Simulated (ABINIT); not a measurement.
A calculation with ABINIT 10.8.3 (patched build) of TbSe (native input, structure typed inline):

run.abi

```
# Pseudopotentials
pp_dirpath "./"
pseudos "Tb.GGA_PBE-JTH.xml, Se.GGA_PBE-JTH.xml"

# Structure
acell 3*1.0 Angstrom
rprim
     0.0000000000     2.8705000000     2.8705000000
     2.8705000000     0.0000000000     2.8705000000
     2.8705000000     2.8705000000     0.0000000000
ntypat 2
znucl 65 34
natom 2
typat 1 2
xcart
     0.0000000000     0.0000000000     0.0000000000
     5.4244588407     5.4244588407     5.4244588407

# Plane-wave basis
ecut 20.0
pawecutdg 40.0

# k points
kptopt 1
ngkpt 8 8 8
nshiftk 1
shiftk 0.0 0.0 0.0

# Exchange and correlation
ixc 11

# Bands and occupations
nband 21
occopt 3
tsmear 0.05 eV

# Spin
nsppol 2
spinat
     0.0000000000     0.0000000000     6.0000000000
     0.0000000000     0.0000000000     0.0000000000

# SCF cycle
nstep 100
tolvrs 1.0e-9

# Output
iomode 3
prtwf 0
prtden 0
prteig 0
prtebands 0
enunit 2
```

Potentials or basis: JTH PAW PBE v2.0.

Launch:

```bash
$ abinit run.abi > log 2>&1
```

Task: Write the same calculation in another form: ASE script, structure typed inline.

Result: As run:

File run.py:

```python
import json, os
import numpy as np
from ase.units import GPa
from ase.calculators.abinit import Abinit, AbinitProfile
from ase import Atoms

atoms = Atoms(['Tb', 'Se'],
              cell=[[0.0, 2.8705, 2.8705], [2.8705, 0.0, 2.8705], [2.8705, 2.8705, 0.0]],
              scaled_positions=[[0.0, 0.0, 0.0], [0.5, 0.5, 0.5]],
              pbc=True)
atoms.set_initial_magnetic_moments([6.0, 0.0])

profile = AbinitProfile(command='abinit', pp_paths=[os.path.abspath('pseudos')])
params = dict(
    pps='pawxml', xc='PBE',
    ecut=544.2277,
    pawecutdg=1088.4554,
    kptopt=1,
    ngkpt=[8, 8, 8],
    nshiftk=1,
    shiftk=[0.0, 0.0, 0.0],
    ixc=11,
    nband=21,
    occopt=3,
    tsmear=0.05,
    nstep=100,
    tolvrs=1e-09,
    prtwf=0,
    prtden=0,
)

atoms.calc = Abinit(profile=profile, directory='run', **params)
energy = atoms.get_potential_energy()
forces = atoms.get_forces()
stress = atoms.get_stress()
print(f'energy {energy:.6f} eV')
print('forces (eV/A)')
print(np.round(forces, 5))
print('stress (GPa, Voigt, tension positive)', np.round(stress / GPa, 4))
json.dump(dict(energy=energy, forces=forces.tolist(), stress=stress.tolist(), cell=atoms.cell.tolist(), frac=atoms.get_scaled_positions(wrap=False).tolist()), open('results.json', 'w'))
```

Potentials or basis: JTH PAW PBE v2.0.

The run is started by

```bash
$ python run.py
```

Both were run:

|  | native input, structure typed inline | ASE script, structure typed inline |
| --- | --- | --- |
| Pressure | 4.8 GPa | 4.8 GPa |
| Band gap on the k mesh | none (metal or under the smearing width) | none (metal or under the smearing width) |
| Net moment | 0.22 μB per cell | 0.22 μB per cell |
| Site moments | Tb +0.26; Se +0.00 μB | Tb +0.26; Se +0.00 μB |
| Valence electrons inside the program's atomic spheres | Tb 16.65; Se 4.06 | Tb 16.65; Se 4.06 |

Keys that steer only the numerical path or the files written may differ.

Caveat: the magnetic or orbital state may not be the lowest; spin-orbit coupling is left out, which moves the levels of the heavy elements; the moment fell far below its start of 6 μB, so a state of higher moment may lie lower in energy; without U or exact exchange the f levels are misplaced, which can close gaps and shift moments and volumes.

Of two timed runs behind this (PBE single point; inputs of 2 atoms), the shorter needed 4.1 min of wall time and the longer 5.2 min, on one thread of Intel Xeon Platinum 8259CL (Skylake/Cascade Lake). The hosts were shared with other jobs.
